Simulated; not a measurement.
All numbers below come from DFT PBE, scalar-relativistic, plane waves, PAW. Settings: cutoff 420 eV, Γ-centred meshes spaced at most about 0.3 Å⁻¹, and about 0.25 Å⁻¹ or finer for metals (2π included), Gaussian smearing. Spin is collinear.

Temperature and zero-point effects are left out.

Two forms of RbMnF4 were relaxed alike.

1. (parallel moments up to 3.1 μB)

```cif
data_structure
_symmetry_space_group_name_H-M 'Cmmm'
_symmetry_Int_Tables_number 65
_cell_length_a 8.0423
_cell_length_b 8.1736
_cell_length_c 3.3110
_cell_angle_alpha 90.000
_cell_angle_beta 90.000
_cell_angle_gamma 90.000
_cell_volume 217.64
loop_
_atom_site_label
_atom_site_type_symbol
_atom_site_symmetry_multiplicity
_atom_site_Wyckoff_symbol
_atom_site_fract_x
_atom_site_fract_y
_atom_site_fract_z
_atom_site_occupancy
Rb1 Rb 2 a 0.00000 0.00000 0.00000 1
Mn1 Mn 2 c 0.50000 0.00000 0.50000 1
F1 F 4 i 0.50000 0.84465 0.00000 1
F2 F 4 h 0.27494 0.00000 0.50000 1
```

2. (parallel moments up to 3.2 μB)

```cif
data_structure
_symmetry_space_group_name_H-M 'P4/mmm'
_symmetry_Int_Tables_number 123
_cell_length_a 3.9664
_cell_length_b 3.9664
_cell_length_c 6.3877
_cell_angle_alpha 90.000
_cell_angle_beta 90.000
_cell_angle_gamma 90.000
_cell_volume 100.49
loop_
_atom_site_label
_atom_site_type_symbol
_atom_site_symmetry_multiplicity
_atom_site_Wyckoff_symbol
_atom_site_fract_x
_atom_site_fract_y
_atom_site_fract_z
_atom_site_occupancy
Rb1 Rb 1 d 0.50000 0.50000 0.50000 1
Mn1 Mn 1 a 0.00000 0.00000 0.00000 1
F1 F 2 f 0.50000 0.00000 0.00000 1
F2 F 2 g 0.00000 0.00000 0.29111 1
```

Task: Which would you expect to be lower, and how large is the difference?

Result: Cell 2 is lower, by 74 meV/atom. Cell 1 has Rb and Mn ordered on rutile sites, space group Cmmm (No. 65), 18.1 Å³/atom and a gap of 0.52 eV on its mesh; cell 2 has space group P4/mmm (No. 123), 16.7 Å³/atom and no gap. Counting F atoms around Mn and Rb (those within 1.25 times the shortest such distance or 1.15 times the sum of covalent radii; a plus sign parts nearer from farther groups), cell 1 has Rb 6, Mn 2+4 and cell 2 has Rb 8+8, Mn 6. The denser one is the lower, and pressure would at first widen the difference. In cell 1, around Rb lie 6 F at 2.76–2.82 Å and 2 Rb at 3.31 Å; Mn has 2 F at 1.81 Å and 4 F at 2.09 Å; F on a site of symmetry m2m has 2 Mn at 2.09 Å, 1 F at 2.54 Å, 4 F at 2.76 Å and 1 Rb at 2.82 Å; 1 more site not described. In cell 2, Rb has 8 F at 3.11 Å and 8 F at 3.76 Å; Mn has 2 F at 1.86 Å and 4 F at 1.98 Å; around F on a site of symmetry mmm lie 2 Mn at 1.98 Å; 1 more site not described. Both come from invented guesses. The lowest form computed isn't among them: it has space group P2_1/c (No. 14), 16.3 Å³/atom, is reached from a Materials Project cell and lies 27 meV/atom below the best shown.

Kohn–Sham gaps at this level usually fall short of measured ones. In such compounds of Mn a zero gap at this level may well be an artefact, since no Hubbard U is applied. Another magnetic order may lie lower. Cells relaxed within their symmetry can be saddle points. Some types were kept out of the candidates beforehand, so the set may lack a known form.
